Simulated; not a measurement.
**CdBr2: from a migration barrier to a jump rate**

Theory: DFT PBEsol, scalar-relativistic, plane waves, PAW. Cutoff 420 eV, Γ-centred 3×3×2 k-points, Gaussian smearing of 0.05 eV. No spin polarisation.

In a supercell of 24 sites an atom of Cd jumps into a neighbouring Cd vacancy, a = 3.97 Å from site to site in the perfect crystal, with a cell charge of -2 (uniform background, no finite-size correction). A nudged elastic band with 1 inner image puts the highest image 0.523 eV above the start and 0.523 eV above the end. No image climbed, so the top of the path can lie higher. Take it as the barrier; the order of the saddle wasn't checked, and the cell is small.

**Question.** With an assumed attempt frequency of 10¹³ s⁻¹, how often does the jump happen, and how fast does the vacancy diffuse?

**Answer.** Transition-state theory gives Γ = ν exp(−E/k_BT), and one such jump direction contributes Γa²/6 to the vacancy's diffusion coefficient averaged over directions:

| T (K) | E/k_BT | Γ (1/s) | Γa²/6 (cm²/s) |
| --- | --- | --- | --- |
| 300 | 20.2 | 1.6 × 10^4 | 4.3 × 10^-12 |
| 600 | 10.1 | 4.0 × 10^8 | 1.1 × 10^-7 |
| 1000 | 6.1 | 2.3 × 10^10 | 6.1 × 10^-6 |
| 1500 | 4.0 | 1.7 × 10^11 | 4.6 × 10^-5 |

The rate reaches one jump a second at T = E/(k_B ln 10¹³) = 203 K. The number of equivalent jumps multiplies D if they link up through the crystal; a hop between two sites alone gives no long-range diffusion, which then waits on a higher barrier. In either case the atoms' own diffusion carries the vacancy concentration and a correlation factor besides. Rows above the melting point are formal, and so are rows where E/k_BT falls under about 3, since the theory needs rare jumps.

**Question.** How much does an error of 0.1 eV in the barrier matter?

**Answer.** It multiplies the rate by exp(0.1 eV/k_BT): 48 at 300 K and 3.2 at 1000 K, more than the usual doubt about ν at low temperature.

Cost: 1 run of about 38 core-minutes, on Arm Neoverse V2 (shared hosts).